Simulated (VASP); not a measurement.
# TiSe2 (P-3m1) in VASP: notebook, part 2 of 2

VASP 6.6.1. The steps go on from the part before.

## Step 3: Band structure, PBE

The COD entry that gives the cell may itself be a prediction, so a difference from it is no test against experiment.

Contents of POSCAR:

```
TiSe2
1.0
    3.5360000000      0.0000000000      0.0000000000
   -1.7680000000      3.0622658278      0.0000000000
    0.0000000000      0.0000000000      6.0040000000
Se Ti
2 1
Direct
    0.6666666667      0.3333333333      0.7448000000
    0.3333333333      0.6666666667      0.2552000000
    0.0000000000      0.0000000000      0.0000000000
```

Contents of INCAR.step1:

```
SYSTEM = TiSe2
PREC = Accurate ; ENCUT = 500
EDIFF = 1E-6 ; ISMEAR = -1
SIGMA = 0.05 ; LREAL = .False.
LASPH = .True. ; NELM = 60
ALGO = Fast ; ISIF = 2
LWAVE = .False. ; LCHARG = .True.
LMAXMIX = 4 ; GGA = PE
NBANDS = 15
```

Contents of KPOINTS.step1:

```
regular mesh
0
Gamma
  9 9 5
  0 0 0
```

Contents of INCAR.step2:

```
SYSTEM = TiSe2
PREC = Accurate ; ENCUT = 500
EDIFF = 1E-6 ; ISMEAR = 0
SIGMA = 0.05 ; LREAL = .False.
LASPH = .True. ; NELM = 60
ALGO = Fast ; ISIF = 2
LWAVE = .False. ; LCHARG = .False.
LMAXMIX = 4 ; GGA = PE
NBANDS = 15 ; ICHARG = 11
```

Contents of KPOINTS.step2:

```
path GMKGALHA,LM,KH
10
line-mode
reciprocal
 0.0000000000  0.0000000000  0.0000000000  G
 0.5000000000  0.0000000000  0.0000000000  M

 0.5000000000  0.0000000000  0.0000000000  M
 0.3333333333  0.3333333333  0.0000000000  K

 0.3333333333  0.3333333333  0.0000000000  K
 0.0000000000  0.0000000000  0.0000000000  G

 0.0000000000  0.0000000000  0.0000000000  G
 0.0000000000  0.0000000000  0.5000000000  A

 0.0000000000  0.0000000000  0.5000000000  A
 0.5000000000  0.0000000000  0.5000000000  L

 0.5000000000  0.0000000000  0.5000000000  L
 0.3333333333  0.3333333333  0.5000000000  H

 0.3333333333  0.3333333333  0.5000000000  H
 0.0000000000  0.0000000000  0.5000000000  A

 0.5000000000  0.0000000000  0.5000000000  L
 0.5000000000  0.0000000000  0.0000000000  M

 0.3333333333  0.3333333333  0.0000000000  K
 0.3333333333  0.3333333333  0.5000000000  H
```

Potentials or basis: VASP PAW PBE potentials, release 54 (Se, Ti).

Started as:

```sh
$ cat potpaw_PBE.54/Se/POTCAR potpaw_PBE.54/Ti/POTCAR > POTCAR
$ cp INCAR.step1 INCAR
$ cp KPOINTS.step1 KPOINTS
$ mpirun -np 1 vasp_std > vasp.out
$ cp INCAR.step2 INCAR
$ cp KPOINTS.step2 KPOINTS
$ mpirun -np 1 vasp_std > vasp.out
```

OUTCAR:

```text
SYSTEM = TiSe2
   PREC = Accurate
   ENCUT = 500
   EDIFF = 1E-6
   ISMEAR = 0
   LREAL = .False.
   LASPH = .True.
   NELM = 60
   ISIF = 2
   GGA = PE
   ICHARG = 11

 ion  position               nearest neighbor table
   1  0.667  0.333  0.745-   3 2.55   3 2.55   3 2.55
   2  0.333  0.667  0.255-   3 2.55   3 2.55   3 2.55
   3  0.000  0.000  0.000-   1 2.55   2 2.55   1 2.55   2 2.55   1 2.55   2 2.55

  LATTYP: Found a hexagonal cell.
 ALAT       =     3.5360000000
 C/A-ratio  =     1.6979638009

  Lattice vectors:

 A1 = (   3.5360000000,   0.0000000000,   0.0000000000)
 A2 = (  -1.7680000000,   3.0622658278,   0.0000000000)
 A3 = (   0.0000000000,   0.0000000000,   6.0040000000)

Analysis of symmetry for initial positions (statically):
=====================================================================
 Subroutine PRICEL returns:
 Original cell was already a primitive cell.

 Routine SETGRP: Setting up the symmetry group for a
 hexagonal supercell.

 Subroutine GETGRP returns: Found 12 space group operations
 (whereof 12 operations were pure point group operations)
[... 176 lines left out ...]
      7       3.7724      0.00002
      8       3.7724      0.00002
      9       3.8566      0.00000
     10       3.8566      0.00000
     11       3.9695      0.00000
     12       6.6192      0.00000
     13       6.6192      0.00000
     14       8.9901      0.00000
[... 401 lines left out ...]
      2      -8.8440      2.00000
      3      -0.6744      2.00000
      4      -0.4211      2.00000
      5      -0.1794      2.00000
      6       0.5922      2.00000
      7       1.0028      2.00000
      8       1.8653      2.00000
      9       4.1030      0.00000
     10       4.8758      0.00000
     11       4.9107      0.00000
     12       5.6810      0.00000
     13       6.8067      0.00000
     14      10.0830      0.00000
     15      11.8285      0.00000

 [... further k-points ...]

------------------------ aborting loop because EDIFF is reached ----------------------------------------

  FORCE on cell =-STRESS in cart. coord.  units (eV):
  Direction    XX          YY          ZZ          XY          YZ          ZX
  --------------------------------------------------------------------------------------
  -------------------------------------------------------------------------------------
  Total        0.2683015      0.2683015      3.4873160      0.0000000     -0.0000000     -0.0000000
  in kB        6.6120755      6.6120755     85.9421200      0.0000000     -0.0000000     -0.0000000
  external PRESSURE =      33.0554237 kB  Pullay stress =       0.0000000 kB

 VOLUME and BASIS-vectors are now :
 -----------------------------------------------------------------------------
  energy-cutoff  :      500.00
  volume of cell :       65.01
      direct lattice vectors                 reciprocal lattice vectors
     3.536000000  0.000000000  0.000000000     0.282805430  0.163277791  0.000000000
    -1.768000000  3.062265828  0.000000000     0.000000000  0.326555582  0.000000000
     0.000000000  0.000000000  6.004000000     0.000000000  0.000000000  0.166555630

 POSITION                                       TOTAL-FORCE (eV/Angst)
 -----------------------------------------------------------------------------------
      1.76800      1.02076      4.47178         0.000000      0.000000     -0.112721
     -0.00000      2.04151      1.53222         0.000000     -0.000000      0.112721
      0.00000      0.00000      0.00000        -0.000000      0.000000      0.000000
 -----------------------------------------------------------------------------------
    total drift:                                0.000000     -0.000000     -0.000000

  FREE ENERGIE OF THE ION-ELECTRON SYSTEM (eV)
  ---------------------------------------------------
  free  energy   TOTEN  =       -17.2135511903 eV

  energy  without entropy=      -17.2094741988  energy(sigma->0) =      -17.21151269
```

OSZICAR.step1:

```text
N       E                     dE             d eps       ncg     rms          rms(c)
DAV:   1     0.830089273340E+02    0.83009E+02   -0.61779E+03  1508   0.894E+02
DAV:   2    -0.121864232633E+02   -0.95195E+02   -0.85533E+02  1671   0.170E+02
DAV:   3    -0.210084239008E+02   -0.88220E+01   -0.85401E+01  1978   0.591E+01
DAV:   4    -0.211421592820E+02   -0.13374E+00   -0.13362E+00  1759   0.773E+00
DAV:   5    -0.211434452057E+02   -0.12859E-02   -0.12858E-02  1906   0.812E-01    0.153E+01
RMM:   6    -0.195555063600E+02    0.15879E+01   -0.11458E+01  1591   0.217E+01    0.790E+00
RMM:   7    -0.184436896522E+02    0.11118E+01   -0.15663E+00  1500   0.804E+00    0.684E+00
RMM:   8    -0.182197112899E+02    0.22398E+00   -0.13709E+00  1565   0.782E+00    0.347E+00
RMM:   9    -0.180853075162E+02    0.13440E+00   -0.27876E-01  1524   0.362E+00    0.152E+00
RMM:  10    -0.180532845397E+02    0.32023E-01   -0.34164E-02  1638   0.136E+00    0.432E-01
RMM:  11    -0.180495430914E+02    0.37414E-02   -0.47288E-03  1707   0.437E-01    0.108E-01
RMM:  12    -0.180499287979E+02   -0.38571E-03   -0.12584E-03  1745   0.230E-01    0.144E-01
RMM:  13    -0.180496176614E+02    0.31114E-03   -0.45831E-04  1672   0.156E-01    0.182E-02
RMM:  14    -0.180496193707E+02   -0.17093E-05   -0.63655E-05  1711   0.467E-02    0.180E-02
RMM:  15    -0.180496179268E+02    0.14440E-05   -0.69372E-06  1687   0.216E-02    0.906E-03
RMM:  16    -0.180496170823E+02    0.84448E-06   -0.32034E-06  1497   0.120E-02
   1 F= -.18049617E+02 E0= -.18046388E+02  d E =-.645795E-02
```

Hardware: 1 thread of Intel Xeon 6975P-C (Granite Rapids), shared host.

What came out:

```yaml
Band_gap_along_the_path: none (metal or under the smearing width)
```

Levels at the corners of the path, in eV from the Fermi level:
```
point  band 5  band 6  band 7  band 8  band 9  band 10  band 11  band 12
    Γ   -2.29    0.23    0.43    0.43    0.52     0.52     0.63     3.28
    M   -2.73   -2.67   -2.26   -1.35    0.09     1.30     1.69     3.16
    M   -2.73   -2.67   -2.26   -1.35    0.09     1.30     1.69     3.16
    K   -3.91   -2.55   -2.55   -2.35    1.08     1.58     1.58     2.53
    K   -3.91   -2.55   -2.55   -2.35    1.08     1.58     1.58     2.53
    Γ   -2.29    0.23    0.43    0.43    0.52     0.52     0.63     3.28
    Γ   -2.29    0.23    0.43    0.43    0.52     0.52     0.63     3.28
    A   -2.23   -2.23    0.30    0.30    0.42     0.42     1.20     3.60
    A   -2.23   -2.23    0.30    0.30    0.42     0.42     1.20     3.60
    L   -2.68   -2.47   -1.18   -0.95   -0.16     1.30     1.66     3.05
    L   -2.68   -2.47   -1.18   -0.95   -0.16     1.30     1.66     3.05
    H   -3.76   -3.10   -2.05   -2.05    1.09     1.23     1.23     3.35
    H   -3.76   -3.10   -2.05   -2.05    1.09     1.23     1.23     3.35
    A   -2.23   -2.23    0.30    0.30    0.42     0.42     1.20     3.60
    L   -2.68   -2.47   -1.18   -0.95   -0.16     1.30     1.66     3.05
    M   -2.73   -2.67   -2.26   -1.35    0.09     1.30     1.69     3.16
    K   -3.91   -2.55   -2.55   -2.35    1.08     1.58     1.58     2.53
    H   -3.76   -3.10   -2.05   -2.05    1.09     1.23     1.23     3.35
```

Caveat: the log is that of the step along the path at fixed density, whose energy, stress, charges and moments have no meaning; this functional lacks dispersion, which binds the layers, so the pressure and a relaxed spacing across them are unreliable.
